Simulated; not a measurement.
**Relaxing NaCoO2**

Computed with DFT PBE, scalar-relativistic, plane waves, PAW. Cutoff 420 eV, Γ-centred k mesh, Gaussian smearing, no spin polarisation in the final step.

The start is a database structure of NaCoO2, space group P6_3/mmc (No. 194).

```yaml
crystal:
  lattice:
    - [2.87719, 0.00000, 0.00000]
    - [-1.43860, 2.49172, 0.00000]
    - [0.00000, 0.00000, 10.38986]
  atoms:
    - { symbol: Na, position: [0.66667, 0.33333, 0.25000] }
    - { symbol: Na, position: [0.33333, 0.66667, 0.75000] }
    - { symbol: Co, position: [0.00000, 0.00000, 0.50000] }
    - { symbol: Co, position: [0.00000, 0.00000, 0.00000] }
    - { symbol: O, position: [0.33333, 0.66667, 0.40482] }
    - { symbol: O, position: [0.66667, 0.33333, 0.59518] }
    - { symbol: O, position: [0.66667, 0.33333, 0.90482] }
    - { symbol: O, position: [0.33333, 0.66667, 0.09518] }
```

Steps on the 6×6×2 mesh (8 atoms). 5 of 6 steps are shown, and the free energy counts from the last. Trial steps that were taken back and renewals of the plane-wave basis can be among the rows.

```tsv
step	ΔF (meV/atom)	V (Å³/atom)	P (GPa)	largest force component (eV/Å)
1	7.9	9.31	6.21	0.045
2	3.0	9.48	3.14	0.016
3	2.1	9.67	0.16	0.013
4	0.0	9.67	0.50	0.012
6	0.0	9.69	0.04	0.001
```

A final relaxation ran on a 12×12×4 mesh. The relaxed crystal, P6_3/mmc (No. 194):

Space group P6_3/mmc (No. 194). a = 2.923 Å, b = 2.923 Å, c = 10.483 Å, α = 90.00°, β = 90.00°, γ = 120.00°
```json
{"atom": "Na", "site": "2d", "symmetry": "-6m2", "x": "0.6667", "y": "0.3333", "z": "0.2500"}
{"atom": "Co", "site": "2a", "symmetry": "-3m.", "x": "0.0000", "y": "0.0000", "z": "0.5000"}
{"atom": "O", "site": "4f", "symmetry": "3m.", "x": "0.3333", "y": "0.6667", "z": "0.4066"}
```

```json
{
  "Volume per atom": "9.69 Å³",
  "Density": "4.88 g/cm³",
  "Energy over the elements": "-1.293 eV/atom",
  "Gap on the 12×12×4 mesh": "0.86 eV"
}
```

Formation energies are uncorrected and refer to the elements' standard structures at the same level (O₂ as a molecule).

The final run used a 12×12×4 mesh on its 8-atom cell and 0.02 eV smearing.

Symmetry constrained the relaxation, so the result can be a saddle point.

Cost: 3 runs of about 1.1 core-minutes in all, on Arm Neoverse V1 (shared hosts).